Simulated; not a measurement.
## Band table of GdTiGe

```
CELL_PARAMETERS angstrom
4.06900 0.00000 0.00000
0.00000 4.06900 0.00000
0.00000 0.00000 7.72500
ATOMIC_POSITIONS crystal
Gd 0.50000 0.00000 0.65200
Gd 0.00000 0.50000 0.34800
Ti 0.00000 0.00000 0.00000
Ti 0.50000 0.50000 0.00000
Ge 0.50000 0.00000 0.23700
Ge 0.00000 0.50000 0.76300
```

Atoms are numbered in the order listed.

The cell is COD entry 1522057, as deposited and not checked against the literature; nothing was relaxed.

Semilocal functionals without a Hubbard term describe localised f shells poorly; where the shell is localised, the real material differs.

Other magnetic orders may lie lower; this is the state that the run reached.

No spin–orbit coupling, which matters for the heavy atoms here.

Method: DFT, PBE, all-electron LAPW, scalar-relativistic.

Numerical set-up: a Γ-centred 7×7×4 k mesh, Fermi–Dirac smearing of 0.08 eV, basis error target 1 meV/atom, spin-polarised from start moments Gd1 7, Gd2 7 μB, ending with a cell moment of 13.89 μB.

Path points, in fractions of the reciprocal vectors: Γ (0.000, 0.000, 0.000), X (0.000, 0.500, 0.000), M (0.500, 0.500, 0.000), Z (0.000, 0.000, 0.500), R (0.000, 0.500, 0.500), A (0.500, 0.500, 0.500). Levels in eV from the Fermi level, spin up; bands 51 to 88, counted from the lowest band of the run. The gap is zero.

```
# k(1/Å) point b51 b52 b53 b54 b55 b56 b57 b58 b59 b60 b61 b62 b63 b64 b65 b66 b67 b68 b69 b70 b71 b72 b73 b74 b75 b76 b77 b78 b79 b80 b81 b82 b83 b84 b85 b86 b87 b88
0.000 Γ -9.29 -8.32 -4.36 -4.34 -4.34 -4.32 -4.32 -4.32 -4.31 -4.30 -4.29 -4.27 -4.27 -4.27 -4.27 -4.26 -4.06 -2.35 -1.54 -1.54 -1.26 -0.95 -0.29 -0.07 0.04 0.04 0.68 1.39 1.39 1.89 2.34 2.42 2.85 2.85 3.15 3.44 3.44 3.49
0.097 - -9.26 -8.30 -4.36 -4.34 -4.34 -4.33 -4.32 -4.32 -4.30 -4.30 -4.29 -4.28 -4.27 -4.27 -4.27 -4.26 -4.03 -2.33 -1.65 -1.54 -1.33 -0.95 -0.27 -0.01 0.01 0.05 0.71 1.31 1.33 1.94 2.28 2.39 2.74 2.84 3.10 3.22 3.62 3.73
0.193 - -9.16 -8.24 -4.35 -4.35 -4.34 -4.33 -4.32 -4.32 -4.31 -4.30 -4.29 -4.28 -4.27 -4.27 -4.26 -4.26 -3.92 -2.31 -1.93 -1.56 -1.51 -0.95 -0.21 -0.10 0.08 0.11 0.77 1.16 1.19 2.03 2.09 2.47 2.58 2.85 2.87 3.03 3.90 3.97
0.290 - -8.99 -8.15 -4.36 -4.36 -4.33 -4.33 -4.32 -4.31 -4.31 -4.30 -4.29 -4.28 -4.28 -4.27 -4.26 -4.26 -3.77 -2.37 -2.26 -1.71 -1.59 -0.94 -0.31 -0.12 0.13 0.18 0.80 1.05 1.10 1.80 2.32 2.44 2.52 2.67 2.88 2.98 3.68 4.24
0.386 - -8.78 -8.04 -4.36 -4.36 -4.33 -4.32 -4.32 -4.31 -4.31 -4.31 -4.30 -4.29 -4.27 -4.26 -4.26 -4.26 -3.62 -2.64 -2.54 -1.78 -1.61 -0.89 -0.58 0.01 0.10 0.19 0.74 1.01 1.18 1.65 2.31 2.51 2.58 2.62 2.86 3.10 3.43 4.26
0.483 - -8.54 -7.94 -4.36 -4.36 -4.33 -4.32 -4.31 -4.31 -4.30 -4.30 -4.30 -4.29 -4.27 -4.26 -4.26 -4.26 -3.56 -3.01 -2.65 -1.77 -1.63 -0.86 -0.80 -0.01 0.13 0.17 0.63 0.99 1.42 1.58 2.17 2.29 2.64 2.90 3.08 3.22 3.23 4.08
0.579 - -8.30 -7.87 -4.36 -4.35 -4.33 -4.33 -4.31 -4.31 -4.31 -4.31 -4.29 -4.28 -4.27 -4.27 -4.26 -4.26 -3.64 -3.36 -2.53 -1.81 -1.62 -1.12 -0.67 -0.16 0.09 0.34 0.51 0.95 1.58 1.63 2.02 2.05 2.80 3.11 3.13 3.33 3.48 3.82
0.676 - -8.08 -7.86 -4.35 -4.35 -4.33 -4.33 -4.32 -4.31 -4.31 -4.30 -4.28 -4.28 -4.27 -4.27 -4.27 -4.26 -3.73 -3.61 -2.31 -1.91 -1.58 -1.33 -0.55 -0.31 0.13 0.38 0.53 0.85 1.64 1.71 1.86 1.88 3.07 3.16 3.21 3.51 3.55 3.90
0.772 X -7.93 -7.93 -4.34 -4.34 -4.33 -4.33 -4.32 -4.32 -4.31 -4.31 -4.28 -4.28 -4.27 -4.27 -4.27 -4.27 -3.74 -3.74 -2.08 -2.08 -1.48 -1.48 -0.44 -0.44 0.25 0.25 0.70 0.70 1.75 1.75 1.75 1.75 3.21 3.21 3.31 3.31 3.87 3.87
0.869 - -7.93 -7.93 -4.34 -4.34 -4.33 -4.33 -4.32 -4.32 -4.31 -4.31 -4.28 -4.28 -4.27 -4.27 -4.27 -4.27 -3.70 -3.70 -2.13 -2.13 -1.47 -1.47 -0.45 -0.45 0.18 0.18 0.73 0.73 1.69 1.69 1.84 1.84 3.17 3.17 3.35 3.35 3.90 3.90
0.965 - -7.92 -7.92 -4.33 -4.33 -4.33 -4.33 -4.32 -4.32 -4.31 -4.31 -4.28 -4.28 -4.27 -4.27 -4.27 -4.27 -3.57 -3.57 -2.23 -2.23 -1.45 -1.45 -0.49 -0.49 0.03 0.03 0.75 0.75 1.69 1.69 1.94 1.94 3.16 3.16 3.43 3.43 3.97 3.97
1.062 - -7.92 -7.92 -4.33 -4.33 -4.33 -4.33 -4.31 -4.31 -4.30 -4.30 -4.28 -4.28 -4.27 -4.27 -4.27 -4.27 -3.39 -3.39 -2.36 -2.36 -1.45 -1.45 -0.52 -0.52 -0.14 -0.14 0.72 0.72 1.75 1.75 2.03 2.03 3.20 3.20 3.54 3.54 4.07 4.07
1.158 - -7.91 -7.91 -4.33 -4.33 -4.32 -4.32 -4.31 -4.31 -4.30 -4.30 -4.28 -4.28 -4.28 -4.28 -4.27 -4.27 -3.19 -3.19 -2.45 -2.45 -1.48 -1.48 -0.52 -0.52 -0.30 -0.30 0.63 0.63 1.81 1.81 2.15 2.15 3.29 3.29 3.68 3.68 4.18 4.18
1.255 - -7.90 -7.90 -4.32 -4.32 -4.32 -4.32 -4.31 -4.31 -4.29 -4.29 -4.28 -4.28 -4.28 -4.28 -4.27 -4.27 -3.06 -3.06 -2.42 -2.42 -1.55 -1.55 -0.52 -0.52 -0.40 -0.40 0.51 0.51 1.81 1.81 2.27 2.27 3.41 3.41 3.82 3.82 4.30 4.30
1.351 - -7.90 -7.90 -4.32 -4.32 -4.31 -4.31 -4.31 -4.31 -4.29 -4.29 -4.28 -4.28 -4.28 -4.28 -4.27 -4.27 -3.04 -3.04 -2.28 -2.28 -1.65 -1.65 -0.52 -0.52 -0.41 -0.41 0.41 0.41 1.79 1.79 2.37 2.37 3.57 3.57 3.92 3.92 4.41 4.41
1.448 - -7.90 -7.90 -4.31 -4.31 -4.31 -4.31 -4.30 -4.30 -4.29 -4.29 -4.28 -4.28 -4.28 -4.28 -4.27 -4.27 -3.05 -3.05 -2.10 -2.10 -1.76 -1.76 -0.50 -0.50 -0.42 -0.42 0.34 0.34 1.75 1.75 2.42 2.42 3.72 3.72 3.98 3.98 4.33 4.33
1.544 M -7.90 -7.90 -4.31 -4.31 -4.31 -4.31 -4.30 -4.30 -4.28 -4.28 -4.28 -4.28 -4.28 -4.28 -4.27 -4.27 -3.06 -3.06 -2.00 -2.00 -1.84 -1.84 -0.45 -0.45 -0.45 -0.45 0.31 0.31 1.74 1.74 2.44 2.44 3.79 3.79 4.01 4.01 4.28 4.28
1.681 - -7.92 -7.88 -4.32 -4.31 -4.31 -4.31 -4.31 -4.30 -4.29 -4.29 -4.28 -4.28 -4.28 -4.28 -4.27 -4.26 -3.08 -3.00 -2.22 -2.07 -1.84 -1.65 -0.50 -0.49 -0.46 -0.39 0.34 0.39 1.75 1.78 2.37 2.44 3.59 3.71 3.93 3.98 4.38 4.41
1.817 - -8.01 -7.84 -4.33 -4.32 -4.32 -4.31 -4.31 -4.31 -4.30 -4.29 -4.29 -4.28 -4.28 -4.28 -4.26 -4.26 -3.11 -2.83 -2.41 -2.32 -1.84 -1.53 -0.57 -0.48 -0.47 -0.29 0.39 0.62 1.75 1.91 2.17 2.43 3.23 3.51 3.81 3.90 4.30 4.35
1.954 - -8.18 -7.84 -4.35 -4.32 -4.32 -4.32 -4.31 -4.31 -4.30 -4.30 -4.29 -4.29 -4.28 -4.27 -4.27 -4.25 -3.07 -2.66 -2.57 -2.40 -1.83 -1.60 -0.62 -0.50 -0.45 0.07 0.38 0.97 1.63 1.87 2.10 2.39 3.06 3.28 3.68 3.75 4.13 4.14
2.090 - -8.44 -7.90 -4.36 -4.33 -4.33 -4.33 -4.31 -4.31 -4.31 -4.29 -4.29 -4.29 -4.28 -4.27 -4.27 -4.25 -3.13 -2.83 -2.27 -2.16 -1.79 -1.75 -0.63 -0.39 -0.36 0.27 0.53 1.36 1.44 1.52 2.31 2.35 2.96 2.99 3.50 3.61 3.90 3.94
2.227 - -8.75 -8.03 -4.36 -4.34 -4.34 -4.33 -4.32 -4.31 -4.31 -4.29 -4.29 -4.28 -4.28 -4.27 -4.27 -4.25 -3.48 -2.55 -2.09 -1.95 -1.73 -1.50 -0.64 -0.21 -0.18 0.18 0.97 1.19 1.27 1.54 2.32 2.63 2.64 2.75 3.23 3.55 3.86 3.90
2.363 - -9.03 -8.17 -4.35 -4.35 -4.33 -4.33 -4.33 -4.32 -4.31 -4.30 -4.29 -4.28 -4.27 -4.27 -4.27 -4.26 -3.78 -2.22 -2.15 -1.64 -1.64 -1.06 -0.46 -0.19 0.01 0.14 0.92 1.14 1.42 1.50 2.27 2.45 2.62 2.88 3.01 3.38 3.73 3.95
2.500 - -9.23 -8.28 -4.36 -4.35 -4.34 -4.33 -4.32 -4.32 -4.30 -4.30 -4.29 -4.27 -4.27 -4.27 -4.27 -4.26 -3.99 -2.32 -1.74 -1.57 -1.38 -0.96 -0.25 -0.08 0.03 0.07 0.75 1.22 1.35 1.99 2.11 2.42 2.67 2.88 3.08 3.32 3.53 3.85
2.636 Γ -9.29 -8.32 -4.36 -4.34 -4.34 -4.32 -4.32 -4.32 -4.31 -4.30 -4.29 -4.27 -4.27 -4.27 -4.27 -4.26 -4.06 -2.35 -1.54 -1.54 -1.26 -0.95 -0.29 -0.07 0.04 0.04 0.68 1.39 1.39 1.89 2.34 2.42 2.85 2.85 3.15 3.44 3.44 3.49
2.687 - -9.29 -8.33 -4.36 -4.34 -4.34 -4.32 -4.32 -4.32 -4.30 -4.30 -4.29 -4.27 -4.27 -4.27 -4.27 -4.26 -4.06 -2.38 -1.53 -1.53 -1.25 -0.94 -0.29 -0.03 0.03 0.03 0.65 1.40 1.40 1.91 2.38 2.42 2.82 2.82 3.15 3.46 3.46 3.50
2.738 - -9.26 -8.36 -4.36 -4.34 -4.34 -4.33 -4.33 -4.32 -4.30 -4.30 -4.29 -4.27 -4.27 -4.27 -4.27 -4.26 -4.06 -2.47 -1.52 -1.52 -1.23 -0.90 -0.29 0.00 0.00 0.08 0.55 1.43 1.43 1.96 2.40 2.49 2.75 2.75 3.15 3.51 3.52 3.52
2.789 - -9.22 -8.41 -4.35 -4.34 -4.34 -4.33 -4.33 -4.32 -4.30 -4.30 -4.29 -4.27 -4.27 -4.27 -4.27 -4.26 -4.04 -2.61 -1.51 -1.51 -1.19 -0.84 -0.28 -0.04 -0.04 0.20 0.42 1.47 1.47 2.07 2.38 2.64 2.65 2.65 3.15 3.54 3.60 3.60
2.839 - -9.17 -8.47 -4.35 -4.34 -4.34 -4.33 -4.33 -4.32 -4.30 -4.30 -4.29 -4.27 -4.27 -4.27 -4.27 -4.26 -4.02 -2.77 -1.49 -1.49 -1.14 -0.75 -0.28 -0.08 -0.08 0.27 0.31 1.53 1.53 2.23 2.36 2.52 2.52 2.80 3.15 3.56 3.69 3.69
2.890 - -9.10 -8.54 -4.35 -4.34 -4.34 -4.33 -4.33 -4.32 -4.30 -4.30 -4.29 -4.27 -4.27 -4.27 -4.27 -4.26 -3.98 -2.93 -1.47 -1.47 -1.07 -0.66 -0.28 -0.13 -0.13 0.12 0.39 1.61 1.61 2.34 2.39 2.39 2.44 2.96 3.15 3.59 3.79 3.79
2.941 - -9.03 -8.62 -4.35 -4.34 -4.34 -4.33 -4.33 -4.32 -4.30 -4.30 -4.29 -4.27 -4.27 -4.27 -4.27 -4.26 -3.93 -3.08 -1.45 -1.45 -1.01 -0.56 -0.28 -0.17 -0.17 -0.01 0.43 1.69 1.69 2.26 2.26 2.32 2.69 3.09 3.15 3.61 3.87 3.87
2.992 - -8.96 -8.70 -4.35 -4.34 -4.34 -4.33 -4.33 -4.32 -4.30 -4.30 -4.29 -4.27 -4.27 -4.27 -4.27 -4.26 -3.88 -3.18 -1.44 -1.44 -0.96 -0.50 -0.27 -0.19 -0.19 -0.10 0.45 1.78 1.78 2.14 2.14 2.31 2.91 3.15 3.17 3.62 3.93 3.93
3.043 Z -8.92 -8.74 -4.35 -4.34 -4.34 -4.33 -4.33 -4.32 -4.30 -4.30 -4.29 -4.27 -4.27 -4.27 -4.27 -4.26 -3.86 -3.22 -1.44 -1.44 -0.94 -0.48 -0.27 -0.20 -0.20 -0.13 0.45 1.83 1.83 2.08 2.08 2.31 3.01 3.15 3.20 3.63 3.95 3.95
3.139 - -8.89 -8.71 -4.35 -4.34 -4.34 -4.33 -4.33 -4.32 -4.30 -4.30 -4.30 -4.27 -4.27 -4.27 -4.27 -4.26 -3.82 -3.23 -1.53 -1.43 -0.89 -0.69 -0.42 -0.27 -0.26 0.30 0.43 1.73 1.82 2.02 2.04 2.38 3.08 3.12 3.20 3.49 3.78 4.20
3.236 - -8.81 -8.62 -4.35 -4.34 -4.34 -4.33 -4.32 -4.32 -4.31 -4.30 -4.30 -4.27 -4.27 -4.27 -4.27 -4.26 -3.69 -3.26 -1.77 -1.40 -1.09 -0.79 -0.45 -0.41 -0.23 0.39 0.75 1.49 1.82 1.90 1.94 2.53 3.02 3.14 3.25 3.41 3.51 4.04
3.332 - -8.68 -8.48 -4.36 -4.35 -4.33 -4.33 -4.32 -4.32 -4.32 -4.30 -4.29 -4.28 -4.28 -4.27 -4.26 -4.26 -3.51 -3.36 -2.10 -1.40 -1.37 -0.70 -0.68 -0.39 -0.17 0.39 1.13 1.24 1.78 1.80 1.89 2.62 2.86 3.01 3.24 3.35 3.43 3.93
3.429 - -8.52 -8.31 -4.37 -4.35 -4.33 -4.33 -4.32 -4.31 -4.31 -4.31 -4.29 -4.29 -4.28 -4.27 -4.26 -4.26 -3.54 -3.31 -2.45 -1.56 -1.35 -0.91 -0.66 -0.38 -0.09 0.49 1.07 1.42 1.60 1.68 2.01 2.53 2.64 2.75 3.06 3.42 3.50 3.99
3.525 - -8.33 -8.13 -4.38 -4.34 -4.33 -4.33 -4.32 -4.31 -4.30 -4.30 -4.30 -4.29 -4.27 -4.27 -4.27 -4.26 -3.77 -3.27 -2.62 -1.61 -1.36 -1.11 -0.66 -0.39 0.02 0.67 1.02 1.37 1.49 1.67 2.08 2.29 2.40 2.42 3.06 3.54 3.61 4.13
3.622 - -8.14 -7.98 -4.38 -4.33 -4.33 -4.33 -4.33 -4.31 -4.31 -4.31 -4.29 -4.28 -4.27 -4.27 -4.26 -4.26 -3.98 -3.53 -2.42 -1.63 -1.39 -1.27 -0.66 -0.43 0.17 0.87 1.09 1.12 1.36 1.74 2.01 2.01 2.16 2.19 3.31 3.75 3.78 4.21
3.718 - -7.99 -7.89 -4.38 -4.35 -4.32 -4.32 -4.31 -4.31 -4.31 -4.30 -4.29 -4.28 -4.27 -4.27 -4.26 -4.26 -4.07 -3.81 -2.13 -1.70 -1.42 -1.37 -0.63 -0.49 0.37 0.86 1.03 1.23 1.24 1.72 1.72 1.85 2.05 2.08 3.70 3.91 4.02 4.17
3.815 R -7.90 -7.90 -4.37 -4.37 -4.32 -4.32 -4.32 -4.32 -4.30 -4.30 -4.28 -4.28 -4.27 -4.27 -4.27 -4.27 -4.01 -4.01 -1.87 -1.87 -1.42 -1.42 -0.56 -0.56 0.60 0.60 1.14 1.14 1.46 1.46 1.74 1.74 2.04 2.04 4.01 4.01 4.06 4.06
3.911 - -7.89 -7.89 -4.37 -4.37 -4.32 -4.32 -4.32 -4.32 -4.30 -4.30 -4.28 -4.28 -4.27 -4.27 -4.27 -4.27 -3.98 -3.98 -1.88 -1.88 -1.43 -1.43 -0.56 -0.56 0.51 0.51 1.19 1.19 1.33 1.33 1.83 1.83 2.13 2.13 4.01 4.01 4.11 4.11
4.008 - -7.89 -7.89 -4.36 -4.36 -4.32 -4.32 -4.32 -4.32 -4.30 -4.30 -4.28 -4.28 -4.27 -4.27 -4.27 -4.27 -3.89 -3.89 -1.90 -1.90 -1.48 -1.48 -0.55 -0.55 0.30 0.30 1.06 1.06 1.39 1.39 1.96 1.96 2.32 2.32 4.06 4.06 4.20 4.20
4.104 - -7.89 -7.89 -4.34 -4.34 -4.32 -4.32 -4.32 -4.32 -4.30 -4.30 -4.28 -4.28 -4.27 -4.27 -4.26 -4.26 -3.76 -3.76 -1.91 -1.91 -1.55 -1.55 -0.52 -0.52 0.04 0.04 0.82 0.82 1.61 1.61 2.07 2.07 2.51 2.51 4.15 4.15 4.35 4.35
4.201 - -7.89 -7.89 -4.33 -4.33 -4.32 -4.32 -4.31 -4.31 -4.30 -4.30 -4.28 -4.28 -4.27 -4.27 -4.26 -4.26 -3.60 -3.60 -1.89 -1.89 -1.64 -1.64 -0.48 -0.48 -0.20 -0.20 0.59 0.59 1.80 1.80 2.15 2.15 2.69 2.69 4.26 4.26 4.46 4.46
4.297 - -7.89 -7.89 -4.32 -4.32 -4.32 -4.32 -4.31 -4.31 -4.29 -4.29 -4.28 -4.28 -4.27 -4.27 -4.26 -4.26 -3.44 -3.44 -1.84 -1.84 -1.73 -1.73 -0.42 -0.42 -0.39 -0.39 0.41 0.41 1.86 1.86 2.27 2.27 2.93 2.93 4.35 4.35 4.41 4.41
4.394 - -7.90 -7.90 -4.31 -4.31 -4.31 -4.31 -4.31 -4.31 -4.29 -4.29 -4.28 -4.28 -4.27 -4.27 -4.26 -4.26 -3.30 -3.30 -1.87 -1.87 -1.72 -1.72 -0.53 -0.53 -0.39 -0.39 0.29 0.29 1.84 1.84 2.37 2.37 3.23 3.23 4.31 4.31 4.46 4.46
4.490 - -7.90 -7.90 -4.31 -4.31 -4.31 -4.31 -4.30 -4.30 -4.29 -4.29 -4.28 -4.28 -4.27 -4.27 -4.26 -4.26 -3.21 -3.21 -1.94 -1.94 -1.67 -1.67 -0.60 -0.60 -0.40 -0.40 0.24 0.24 1.82 1.82 2.42 2.42 3.56 3.56 4.18 4.18 4.52 4.52
4.587 A -7.90 -7.90 -4.31 -4.31 -4.31 -4.31 -4.30 -4.30 -4.28 -4.28 -4.28 -4.28 -4.27 -4.27 -4.26 -4.26 -3.17 -3.17 -1.97 -1.97 -1.65 -1.65 -0.62 -0.62 -0.41 -0.41 0.24 0.24 1.81 1.81 2.44 2.44 3.79 3.79 4.02 4.02 4.54 4.54
4.723 - -7.90 -7.90 -4.32 -4.31 -4.31 -4.31 -4.31 -4.30 -4.29 -4.29 -4.28 -4.28 -4.27 -4.27 -4.26 -4.26 -3.33 -3.11 -2.04 -1.83 -1.72 -1.66 -0.58 -0.56 -0.41 -0.37 0.19 0.31 1.82 1.84 2.40 2.41 3.23 3.74 4.03 4.33 4.46 4.54
4.860 - -7.93 -7.90 -4.32 -4.32 -4.31 -4.31 -4.31 -4.30 -4.30 -4.30 -4.29 -4.28 -4.27 -4.27 -4.26 -4.26 -3.54 -2.94 -2.34 -1.79 -1.73 -1.68 -0.44 -0.40 -0.39 -0.27 0.12 0.52 1.89 1.94 2.30 2.36 2.60 3.63 3.95 4.27 4.45 4.52
4.996 - -8.04 -7.96 -4.34 -4.34 -4.32 -4.32 -4.31 -4.30 -4.30 -4.30 -4.30 -4.28 -4.28 -4.27 -4.26 -4.26 -3.53 -2.76 -2.67 -1.89 -1.71 -1.69 -0.38 -0.37 -0.37 0.11 0.14 0.84 2.04 2.09 2.10 2.25 2.28 3.49 3.79 4.02 4.11 4.40
5.133 - -8.24 -8.09 -4.36 -4.34 -4.33 -4.33 -4.31 -4.31 -4.31 -4.30 -4.29 -4.28 -4.28 -4.27 -4.26 -4.26 -3.36 -3.07 -2.32 -2.17 -1.73 -1.47 -0.40 -0.38 -0.28 0.14 0.57 1.19 1.74 2.00 2.20 2.42 2.43 3.33 3.62 3.72 3.76 4.18
5.269 - -8.48 -8.29 -4.35 -4.35 -4.34 -4.32 -4.32 -4.32 -4.31 -4.30 -4.28 -4.28 -4.28 -4.27 -4.27 -4.27 -3.33 -3.21 -2.17 -1.88 -1.70 -1.18 -0.50 -0.35 -0.20 0.13 1.04 1.34 1.50 1.96 2.14 2.67 2.74 3.19 3.43 3.47 3.66 3.96
5.406 - -8.71 -8.51 -4.35 -4.35 -4.34 -4.33 -4.32 -4.32 -4.32 -4.30 -4.29 -4.27 -4.27 -4.27 -4.27 -4.27 -3.56 -3.24 -1.82 -1.63 -1.38 -0.88 -0.66 -0.27 -0.20 0.23 1.06 1.43 1.50 1.92 2.11 2.72 2.91 3.17 3.31 3.32 3.82 3.86
5.542 - -8.86 -8.68 -4.35 -4.34 -4.34 -4.33 -4.33 -4.32 -4.30 -4.30 -4.30 -4.27 -4.27 -4.27 -4.27 -4.26 -3.77 -3.23 -1.53 -1.51 -0.84 -0.80 -0.61 -0.25 -0.20 0.40 0.48 1.62 1.86 1.89 2.09 2.45 3.09 3.14 3.20 3.41 3.90 4.07
5.679 Z -8.92 -8.74 -4.35 -4.34 -4.34 -4.33 -4.33 -4.32 -4.30 -4.30 -4.29 -4.27 -4.27 -4.27 -4.27 -4.26 -3.86 -3.22 -1.44 -1.44 -0.94 -0.48 -0.27 -0.20 -0.20 -0.13 0.45 1.83 1.83 2.08 2.08 2.31 3.01 3.15 3.20 3.63 3.95 3.95
5.788 - -8.93 -8.67 -4.35 -4.34 -4.34 -4.33 -4.33 -4.32 -4.30 -4.30 -4.30 -4.27 -4.27 -4.27 -4.27 -4.26 -3.84 -3.19 -1.54 -1.43 -0.94 -0.64 -0.42 -0.27 -0.26 0.31 0.44 1.69 1.76 2.09 2.09 2.38 2.99 3.12 3.17 3.49 3.76 4.20
5.897 - -8.91 -8.52 -4.35 -4.35 -4.34 -4.33 -4.32 -4.32 -4.31 -4.30 -4.29 -4.28 -4.27 -4.27 -4.27 -4.26 -3.78 -3.10 -1.79 -1.43 -1.20 -0.66 -0.45 -0.40 -0.22 0.37 0.77 1.40 1.58 2.06 2.15 2.46 2.94 3.01 3.07 3.44 3.47 4.04
6.006 - -8.83 -8.33 -4.36 -4.35 -4.33 -4.33 -4.32 -4.32 -4.31 -4.30 -4.29 -4.28 -4.28 -4.27 -4.27 -4.26 -3.69 -3.00 -2.14 -1.50 -1.45 -0.63 -0.55 -0.41 -0.15 0.35 1.12 1.13 1.41 1.98 2.25 2.39 2.56 2.94 3.06 3.29 3.56 4.00
6.115 - -8.69 -8.14 -4.36 -4.35 -4.33 -4.33 -4.32 -4.31 -4.31 -4.30 -4.30 -4.29 -4.27 -4.26 -4.26 -4.26 -3.64 -2.92 -2.53 -1.65 -1.51 -0.71 -0.68 -0.33 -0.03 0.39 0.95 1.18 1.36 1.85 2.21 2.24 2.42 2.86 3.15 3.25 3.45 4.07
6.224 - -8.50 -7.98 -4.37 -4.35 -4.33 -4.32 -4.32 -4.31 -4.30 -4.30 -4.30 -4.29 -4.27 -4.26 -4.26 -4.26 -3.66 -3.01 -2.72 -1.69 -1.57 -0.91 -0.70 -0.31 0.13 0.42 0.84 0.90 1.51 1.70 2.09 2.25 2.37 2.98 3.24 3.29 3.30 4.06
6.333 - -8.28 -7.88 -4.37 -4.35 -4.33 -4.33 -4.31 -4.31 -4.31 -4.30 -4.29 -4.28 -4.27 -4.27 -4.26 -4.26 -3.72 -3.36 -2.53 -1.76 -1.60 -1.13 -0.65 -0.32 0.31 0.33 0.57 0.90 1.60 1.65 1.97 2.04 2.65 3.13 3.19 3.32 3.57 3.91
6.442 - -8.08 -7.86 -4.36 -4.34 -4.33 -4.33 -4.32 -4.31 -4.31 -4.30 -4.28 -4.28 -4.27 -4.27 -4.27 -4.26 -3.75 -3.62 -2.30 -1.90 -1.57 -1.33 -0.55 -0.34 0.18 0.40 0.52 0.85 1.63 1.71 1.86 1.86 3.01 3.18 3.21 3.52 3.58 3.92
6.551 X -7.93 -7.93 -4.34 -4.34 -4.33 -4.33 -4.32 -4.32 -4.31 -4.31 -4.28 -4.28 -4.27 -4.27 -4.27 -4.27 -3.74 -3.74 -2.08 -2.08 -1.48 -1.48 -0.44 -0.44 0.25 0.25 0.70 0.70 1.75 1.75 1.75 1.75 3.21 3.21 3.31 3.31 3.87 3.87
```

Cost: the run behind this (6 atoms in its input) took 3.2 min (wall time) on 2 threads (processor not recorded). The program was a development build.
